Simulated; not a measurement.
(100) slab cut from the bulk of InAs, 15 Å of vacuum:

```xyz
12
Lattice="4.2946 0.0000 0.0000 0.0000 7.0577 0.0000 0.0000 0.0000 23.6781" Properties=species:S:1:pos:R:3 pbc="T T T"
In    0.0000    7.0538    7.5000
As    0.0000    4.4114    7.5000
In    2.1473    3.5250    8.7397
As    2.1473    0.8826    8.7397
In    2.1473    7.0538   11.2192
As    2.1473    4.4114   11.2192
In    0.0000    3.5250   12.4589
As    0.0000    0.8826   12.4589
In    0.0000    7.0538   14.9384
As    0.0000    4.4114   14.9384
In    2.1473    3.5250   16.1781
As    2.1473    0.8826   16.1781
```

Computed with DFT PBEsol, scalar-relativistic, plane waves, PAW. Cutoff 420 eV; k points 8×5×1 on the computed 12-atom cell (Γ-centred); Gaussian smearing, width 0.10 eV; no spin polarisation. A dipole correction removes the field between periodic images along c.

This base run converges in 8 iterations with a largest force of 1.282 eV/Å.

One setting at a time is then changed, some of them on purpose to poor values; changes count from the base run, energies are extrapolated to zero smearing, γ keeps the base's bulk energy, atoms stay where they are, a change of functional drops any dispersion correction, and risky runs are capped at 50 to 100 iterations.

Q: What does each change do? functional LDA; no dipole correction, vacuum of 15 Å; cutoff 360 eV; field of -0.3 V/Å along c; mixing β = 0.02; the slab thinned to 8 atoms (same faces, atoms at the bulk's places); at most 2 SCF iterations.

A:
```csv
change,outcome,SCF iterations,ΔE (meV/atom),Δγ (J/m²),largest force (eV/Å),largest change of a force (eV/Å)
functional LDA,converged,8,,,1.390,0.166
"no dipole correction, vacuum of 15 Å",converged,8,0.0,0.000,1.282,0.000
cutoff 360 eV,converged with warnings,8,+2.0,,1.281,0.001
field of -0.3 V/Å along c,converged,10,-7.0,,1.279,0.029
mixing β = 0.02,converged,9,0.0,0.000,1.282,0.000
"the slab thinned to 8 atoms (same faces, atoms at the bulk's places)",converged,9,+108.5,-0.041,1.194,
at most 2 SCF iterations,not converged,2,,,,
```

The reference crystal is the wurtzite form of InAs, which isn't its usual structure.

Cost: 8 runs of about 15 core-minutes in all, on Intel Xeon Platinum 8259CL (Skylake/Cascade Lake) (shared hosts).